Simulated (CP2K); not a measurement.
# HfS: single point with PBE

Crystal: HfS.

```xyz
2
Lattice="3.3852 0.0000 0.0000 -1.6926 2.9317 0.0000 0.0000 0.0000 3.4292" Properties=species:S:1:pos:R:3 pbc="T T T"
Hf    0.0000    0.0000    0.0000
S     1.6926    0.9772    1.7146
```

The cell comes from a database or a generator and needn't be the stable form of this composition.

```
Program                             : CP2K 2026.2
Task                                : single point
Functional                          : PBE
Potentials or basis                 : POTENTIAL_UZH Hf GTH-PBE-q12, S GTH-PBE-q6; TZVP-MOLOPT-PBE-GTH basis
Density cutoff                      : 6123 eV
k mesh                              : 9 × 9 × 8
Occupations                         : gaussian, width 0.1 eV
Spin                                : no spin polarisation
SCF solver                          : diagonalisation with k points
Quickstep method                    : GPW
EPS_DEFAULT                         : 1.0E-10
EPS_SCF                             : 1.0E-6
MAX_SCF                             : 100
SCF_GUESS                           : ATOMIC
k points reduced by the point group : yes
Mesh centred on Gamma               : yes
CHOLESKY                            : OFF
EPS_EIGVAL                          : 1.0E-7
MIXING METHOD                       : BROYDEN_MIXING
MIXING ALPHA                        : 0.4
NBUFFER                             : 8
NGRIDS                              : 4
Basis sets                          : Hf TZVP-MOLOPT-PBE-GTH-q12, S TZVP-MOLOPT-PBE-GTH-q6
Potentials                          : Hf GTH-PBE-q12 of POTENTIAL_UZH, S GTH-PBE-q6 of POTENTIAL_UZH
ADDED_MOS                           : [13]
REL_CUTOFF (Ry)                     : 60 Ry
MIXING BETA (1/bohr)                : 1.5 1/bohr
CUTOFF of the grids                 : 450 Ry
```

```yaml
Pressure: 1.4 GPa
Band_gap_on_the_k_mesh: none (metal or under the smearing width)
Mulliken_charges: Hf +0.58; S -0.58 e
```

Stress tensor (GPa, compression positive):
```
1.27 0.00 0.00
0.00 1.27 0.00
0.00 0.00 1.58
```

Levels at points of the mesh, in eV from the Fermi level:
```
           k point  band 6  band 7  band 8  band 9  band 10  band 11  band 12  band 13
(0.00, 0.00, 0.00)   -4.11   -4.11   -3.98   -3.18     1.50     2.59     2.59     2.94
(0.00, 0.00, 0.50)   -8.93   -3.70   -3.70   -0.03    -0.03     2.02     2.02     2.16
```

It took 39 s on 1 thread of Intel(R) Xeon(R) 6975P-C (Granite Rapids) (shared host), peak memory 0.33 GiB.

Caveat: Mulliken charges move with the basis; the basis of atomic orbitals isn't converged, which shifts pressures, moduli and gaps. Spin-orbit coupling is left out, which matters for the levels of Hf.
